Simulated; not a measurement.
# CuTe: the cost of one run

Program: an electronic-structure code. Level of theory: DFT, levels as named, plane waves, PAW. These are calculated values, not measurements.

### 1 The system as given

It takes space group Pmmn (No. 59, orthorhombic). Conventional cell: a = 3.155 Å, b = 4.092 Å, c = 6.956 Å, α = 90.00°, β = 90.00°, γ = 90.00°. Cu (site symmetry mm2) has 4 Te at 2.60 to 2.76 Å and 4 Cu at 2.67 Å as nearest neighbours. Te (site symmetry mm2) is surrounded by 4 Cu at 2.60 to 2.76 Å.

Structure file:

```cif
data_structure
_symmetry_space_group_name_H-M 'Pmmn:1'
_symmetry_Int_Tables_number 59
_cell_length_a 3.1550
_cell_length_b 4.0920
_cell_length_c 6.9560
_cell_angle_alpha 90.000
_cell_angle_beta 90.000
_cell_angle_gamma 90.000
_cell_volume 89.80
loop_
_atom_site_label
_atom_site_type_symbol
_atom_site_symmetry_multiplicity
_atom_site_Wyckoff_symbol
_atom_site_fract_x
_atom_site_fract_y
_atom_site_fract_z
_atom_site_occupancy
Cu1 Cu 2 b 0.00000 0.50000 0.45270 1
Te1 Te 2 a 0.00000 0.00000 0.22130 1
```

### 2 Relaxation with PBE

input.yaml

```yaml
crystal:
  lattice:
    - [3.155, 0.0, 0.0]
    - [0.0, 4.092, 0.0]
    - [0.0, 0.0, 6.956]
  atoms:
    - { symbol: Cu, position: [0.0, 0.5, 0.4527] }
    - { symbol: Cu, position: [0.5, 0.0, 0.5473] }
    - { symbol: Te, position: [0.0, 0.0, 0.2213] }
    - { symbol: Te, position: [0.5, 0.5, 0.7787] }
  symmetry: { tolerance: 0.0003 }
hamiltonian:
  xc: pbe
  pseudopotentials: { kind: paw, paw: { folder: soft_1 } }
basis:
  ecutwfc: 420
magnetization:
  spin_polarized: false
scf:
  occupations: { method: fermi_dirac, width: 0.1 }
kpoints:
  mp_grid: { grid: [10, 8, 5], shift: [0, 0, 0] }
output:
  forces: true
  stress: true
  eigenvalues: true
relax:
  max_steps: 60
  cell: {}
```

Started as:

```console
$ dft run input.yaml --threads 2 --pin off --max-ram 5632MiB --backend cpu --events-out ev --progress --plain --runs-dir out
```

**Question.** How long does this run take on 2 threads of Intel Xeon Platinum 8259CL at 2.50GHz (Skylake/Cascade Lake), shared host, and how much memory does it need?

About 1.8 min, with a peak of 0.64 GiB.
